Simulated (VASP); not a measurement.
# TiSi (Cmmm) in VASP: a series of runs

The runs below take TiSi through single point, with PBE.

Everything below comes from runs of VASP 6.6.1. Logs are shortened: lines on timing, memory, paths and dates and some standing lists are left out, and cuts for length are marked.

### 1 Starting point

The structure is orthorhombic, space group Cmmm (No. 65). The conventional cell has a = 3.632 Å, b = 4.235 Å, c = 3.804 Å, α = 90.00°, β = 90.00°, γ = 90.00°. Ti (site symmetry mmm) has 8 Si at 2.63 to 2.85 Å and 4 Ti at 2.79 Å as nearest neighbours. Si (site symmetry mmm) has 8 Ti at 2.63 to 2.85 Å and 4 Si at 2.79 Å as nearest neighbours.

The cell comes from a database or a generator and needn't be the stable form of this composition.

### 2 Single point, PBE

Contents of INCAR:

```
ADDGRID = F ; ALGO = Normal
EDIFF = 1E-6 ; ENCUT = 520
GGA = PE ; ISIF = 2
ISMEAR = -1 ; LASPH = T
LCHARG = F ; LREAL = F
LWAVE = F ; NELM = 100
PREC = Accurate ; SIGMA = 0.15
```

Contents of KPOINTS:

```
k-points
0
Gamma
  17 17 13
```

Contents of POSCAR:

```
TiSi
1.0
    1.8161780000     -2.1176240000      0.0000000000
    1.8161780000      2.1176240000      0.0000000000
    0.0000000000      0.0000000000      3.8039340000
Ti Si
1 1
Direct
    0.5000000000      0.5000000000      0.0000000000
    0.0000000000      0.0000000000      0.5000000000
```

Potentials or basis: VASP PAW PBE potentials, release 64 (Ti_sv, Si).

Launch:

```sh
$ cat potpaw_PBE.64/Ti_sv/POTCAR potpaw_PBE.64/Si/POTCAR > POTCAR
$ mpirun -np 1 vasp_std > vasp.out
```

OUTCAR:

```text
EDIFF = 1E-6
   ENCUT = 520
   GGA = PE
   ISIF = 2
   ISMEAR = -1
   LASPH = T
   LREAL = F
   NELM = 100
   PREC = Accurate

 Found    567 irreducible k-points:

 Following reciprocal coordinates:
            Coordinates               Weight
  0.000000  0.000000  0.000000      1.000000
  0.058824 -0.000000  0.000000      4.000000
  0.117647 -0.000000  0.000000      4.000000
  0.176471 -0.000000  0.000000      4.000000
  0.235294 -0.000000  0.000000      4.000000
  0.294118  0.000000  0.000000      4.000000
   k-points           NKPTS =    567   k-points in BZ     NKDIM =    567   number of bands    NBANDS=     12
   number of dos      NEDOS =    301   number of ions     NIONS =      2
   total plane-waves  NPLWV =  16128
   dimension x,y,z NGX =    24 NGY =   24 NGZ =   28
   dimension x,y,z NGXF=    48 NGYF=   48 NGZF=   56
   ions per type =               1   1
   NGX,Y,Z   is equivalent  to a cutoff of  14.30, 14.30, 12.24 a.u.
   NGXF,Y,Z  is equivalent  to a cutoff of  28.60, 28.60, 24.47 a.u.
 SYSTEM =  unknown system
   PREC   = accura    normal or accurate (medium, high low for compatibility)
   ISTART =      0    job   : 0-new  1-cont  2-samecut
   ICHARG =      2    charge: 1-file 2-atom 10-const
   ISPIN  =      1    spin polarized calculation?
   LNONCOLLINEAR =      F non collinear calculations
   LSORBIT =      F    spin-orbit coupling
   LASPH  =      T    aspherical Exc in radial PAW
   ENCUT  =  520.0 eV  38.22 Ry    6.18 a.u.   5.19  5.19  7.07*2*pi/ulx,y,z
   NELM   =    100;   NELMIN=  2; NELMDL= -5     # of ELM steps
   EDIFF  = 0.1E-05   stopping-criterion for ELM
   LREAL  =      F    real-space projection
[... 7 lines left out ...]
   TEBEG  =    0.0;   TEEND  =   0.0 temperature during run
   PSTRESS=    0.0 pullay stress
   NELECT =      16.0000    total number of electrons
   NUPDOWN=      -1.0000    fix difference up-down
   EMIN   =  10.00;   EMAX   =-10.00  energy-range for DOS
   EFERMI =   0.00;   METHOD = LEGACY
   ISMEAR =    -1;   SIGMA  =   0.15  broadening in eV -4-tet -1-fermi 0-gaus
   EFERMI_NEDOS =   21; number of points for ismear=-14 and -15
   IALGO  =     38    algorithm
   IMIX   =      4    mixing-type and parameters
     AMIX     =   0.40;   BMIX     =  1.00
     AMIX_MAG =   1.60;   BMIX_MAG =  1.00
  volume/ion in A,a.u.               =      14.63        98.73
  Fermi-wavevector in a.u.,A,eV,Ry     =   1.338725  2.529824 24.384157  1.792185
  Thomas-Fermi vector in A             =   2.467173
   LORBIT       =      0    0 simple, 1 ext, 2 COOP (PROOUT), +10 PAW based schemes
   GGA     = PE    functional components
[... 5 lines left out ...]
 non-spin polarized calculation
  energy-cutoff  :      520.00
  volume of cell :       29.26
 maximum number of plane-waves:       808
 NGX is ok and might be reduce to    24
   NGX = 11   NGY = 11   NGZ = 15

 number of electron      16.0000004 magnetization

 Free energy of the ion-electron system (eV)
  ---------------------------------------------------
  ext. energy  EPLUGINS =         0.00000000
  ---------------------------------------------------
  free energy    TOTEN  =       -14.36378883 eV

  energy without entropy =      -14.26931966  energy(sigma->0) =      -14.31655425

 E-fermi :  10.1218     XC(G=0): -11.7311

 val. band max:       10.1191013860   @ k =  -0.4706   0.2941   0.3077
 cond. band min:      10.1223805644   @ k =  -0.2941   0.1765   0.2308
 fundamental gap:      0.0032791783
 Fermi energy:        10.1217644192

 k-point     1 :       0.0000    0.0000    0.0000
  band No.  band energies     occupation
      1     -46.5811      2.00000
      2     -22.9860      2.00000
      3     -22.5783      2.00000
      4     -22.4717      2.00000
      5      -1.6019      2.00000
      6       7.7266      2.00000
      7       8.4467      1.99997
      8       8.9945      1.99891
      9      11.7843      0.00003
     10      12.4605      0.00000
     11      13.0304      0.00000
     12      15.2883      0.00000

 k-point     2 :       0.0588   -0.0000    0.0000
  band No.  band energies     occupation
      1     -46.5787      2.00000
      2     -22.9836      2.00000
      3     -22.5875      2.00000
      4     -22.4805      2.00000
      5      -1.5322      2.00000
      6       7.7826      2.00000
      7       8.3976      1.99998
      8       8.9959      1.99890
      9      11.8502      0.00002
     10      12.4721      0.00000
     11      12.9432      0.00000
     12      14.8780      0.00000

 k-point     3 :       0.1176   -0.0000    0.0000
  band No.  band energies     occupation
      1     -46.5720      2.00000
      2     -22.9768      2.00000
      3     -22.6234      2.00000
      4     -22.4958      2.00000
      5      -1.3247      2.00000
      6       7.9354      2.00000
      7       8.2630      1.99999
      8       8.9637      1.99911
      9      12.0222      0.00001
     10      12.5243      0.00000
     11      12.7258      0.00000
     12      13.8560      0.00000

 k-point     4 :       0.1765   -0.0000    0.0000
  band No.  band energies     occupation
      1     -46.5619      2.00000
      2     -22.9664      2.00000
      3     -22.6936      2.00000
      4     -22.5025      2.00000
      5      -0.9829      2.00000
      6       8.0729      2.00000
      7       8.1156      2.00000
      8       8.7989      1.99970
      9      12.2060      0.00000
     10      12.4733      0.00000
     11      12.6925      0.00000
     12      12.9370      0.00000

 k-point     5 :       0.2353   -0.0000    0.0000
  band No.  band energies     occupation
      1     -46.5496      2.00000
      2     -22.9538      2.00000
      3     -22.7862      2.00000
      4     -22.5016      2.00000
      5      -0.5126      2.00000
      6       7.8602      2.00000
      7       7.9219      2.00000
      8       8.6817      1.99986
      9      12.2313      0.00000
     10      12.3086      0.00000
     11      12.5146      0.00000
     12      13.0507      0.00000

 k-point     6 :       0.2941    0.0000    0.0000
  band No.  band energies     occupation
      1     -46.5369      2.00000
      2     -22.9408      2.00000
      3     -22.8840      2.00000
      4     -22.4975      2.00000
      5       0.0785      2.00000
      6       7.0650      2.00000
      7       7.6543      2.00000
      8       8.8743      1.99951
      9      11.9829      0.00001
     10      12.3644      0.00000
     11      12.6735      0.00000
     12      13.5469      0.00000

 [... further k-points ...]
[... 5 lines left out ...]
  --------------------------------------------------------------------------------------
  -------------------------------------------------------------------------------------
  Total        0.0629902     -0.0141221      0.0546054      0.0000000      0.0000000      0.0000000
  in kB        3.4491596     -0.7732873      2.9900329      0.0000000      0.0000000      0.0000000
  external PRESSURE =       1.8886350 kB  Pullay stress =       0.0000000 kB

 VOLUME and BASIS-vectors are now :
 -----------------------------------------------------------------------------
  energy-cutoff  :      520.00
  volume of cell :       29.26
      direct lattice vectors                 reciprocal lattice vectors
     1.816178000 -2.117624000  0.000000000     0.275303412 -0.236113682  0.000000000
     1.816178000  2.117624000  0.000000000     0.275303412  0.236113682  0.000000000
     0.000000000  0.000000000  3.803934000     0.000000000  0.000000000  0.262885739

 POSITION                                       TOTAL-FORCE (eV/Angst)
 -----------------------------------------------------------------------------------
      1.81618      0.00000      0.00000         0.000000      0.000000      0.000000
      0.00000      0.00000      1.90197        -0.000000      0.000000      0.000000
 -----------------------------------------------------------------------------------
    total drift:                               -0.000000     -0.000000     -0.000000

  FREE ENERGIE OF THE ION-ELECTRON SYSTEM (eV)
  ---------------------------------------------------
  free  energy   TOTEN  =       -14.3637888336 eV

  energy  without entropy=      -14.2693196569  energy(sigma->0) =      -14.31655425
```

Run time: 53 s. Hardware: 1 thread of Intel Xeon 6975P-C (Granite Rapids), shared host; peak memory 0.32 GiB.

The run converged, but some of its settings lie outside the range that counts as converged, so its numbers aren't taken as properties of the crystal.

Results:

- Free energy: -14.3638 eV
- Pressure: 0.2 GPa
- Band gap on the k mesh: none (metal or under the smearing width)

### 3 Single point, PBE

INCAR is that of step 2.

KPOINTS is that of step 2.

Contents of POSCAR:

```
TiSi
1.0
    1.8161780000     -2.1176240000      0.0000000000
    1.8161780000      2.1176240000      0.0000000000
    0.0000000000      0.0000000000      3.8039340000
Ti Si
1 1
Direct
    0.4834930000      0.4984350000      0.0139910000
   -0.0019200000      0.0131110000      0.5008130000
```

Potentials or basis: VASP PAW PBE potentials, release 64 (Ti_sv, Si).

Launch:

```sh
$ cat potpaw_PBE.64/Ti_sv/POTCAR potpaw_PBE.64/Si/POTCAR > POTCAR
$ mpirun -np 1 vasp_std > vasp.out
```

It took 2.9 min on 1 thread of Intel Xeon 6975P-C (Granite Rapids), shared host; peak memory 0.78 GiB.

These settings aren't checked as converged: the numbers below hold their error.

What came out:

```
Free energy            : -14.3447 eV
Pressure               : 0.5 GPa
Largest force          : 0.531 eV/Å
Band gap on the k mesh : none (metal or under the smearing width)
```
